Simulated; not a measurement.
**From the elastic tensor of MgO to moduli and sound speeds**

The calculation used DFT PBEsol, scalar-relativistic, plane waves, PAW. Plane waves to 420 eV; Γ-centred k mesh 10×10×10; fixed occupations. No spin polarisation.

Symmetry: Fm-3m, No. 225, cubic system. Conventional cell: a = 4.214 Å, b = 4.214 Å, c = 4.214 Å, α = 90.00°, β = 90.00°, γ = 90.00°. Around Mg (site symmetry m-3m) lie 6 O at 2.11 Å. O (site symmetry m-3m) has 6 Mg at 2.11 Å as nearest neighbours.

Relaxed-ion constants (GPa, on the Cartesian axes of the calculation):
C11 = 292.6, C12 = 89.7, C13 = 89.7, C22 = 292.6, C23 = 89.7, C33 = 292.6, C44 = 144.4, C55 = 144.4, C66 = 144.4 GPa; the others vanish.

Density 3.577 g/cm³; 2 atoms in 18.71 Å³.

The values that follow are for a polycrystal of randomly turned grains, by Hill's mean where one number stands.

With S = C⁻¹: B_V = (C11+C22+C33+2(C12+C13+C23))/9, G_V = (C11+C22+C33−C12−C13−C23+3(C44+C55+C66))/15, 1/B_R = S11+S22+S33+2(S12+S13+S23), 15/G_R = 4(S11+S22+S33−S12−S13−S23)+3(S44+S55+S66); Hill is their mean. Then v_l = √((B+4G/3)/ρ), v_t = √(G/ρ), v_m = [(2/v_t³+1/v_l³)/3]^(−1/3) and Θ = (ħ/k_B)·v_m·(6π²n/V)^(1/3) for n atoms in the volume V; E = 9BG/(3B+G), ν = (3B−2G)/(2(3B+G)) and A^U = 5G_V/G_R + B_V/B_R − 6.

```json
{
 "Bulk modulus, Voigt / Reuss / Hill": "157.3 / 157.3 / 157.3 GPa",
 "Shear modulus, Voigt / Reuss / Hill": "127.2 / 123.5 / 125.4 GPa",
 "Young's modulus": "297 GPa",
 "Poisson ratio": "0.185",
 "Pugh ratio B/G": "1.25",
 "Universal anisotropy index": "0.15",
 "Longitudinal and transverse sound speeds": "9524 and 5920 m/s",
 "Debye temperature from the mean sound speed": "922 K"
}
```

Cost: 1 run of about 0.14 core-minutes, on Arm Neoverse V1 (shared hosts).

The elastic tensor describes a stiff ionic solid in which C44, at 144.4 GPa, clearly exceeds C12, at 89.7 GPa. In rocksalt every ion sits at an inversion centre, so purely central pair forces at zero pressure would make the two equal. The gap therefore signals many-body forces, probably because the soft oxide ion contracts and expands with its surroundings, and it need not imply covalent bonds. C44 also exceeds half the difference between C11 and C12, which makes ⟨100⟩ the most compliant direction under uniaxial load and ⟨111⟩ the stiffest, although the overall anisotropy is modest. The stiffness comes from the strong attraction between doubly charged ions at short separation; together with the light atoms it gives the fast sound and high Debye temperature. The low Pugh ratio fits the brittleness of ceramic MgO, but says nothing about dislocation glide, which lets single crystals deform plastically. The constants meet the cubic criteria for stability against homogeneous strain, which leaves phonons at finite wavevector untested.
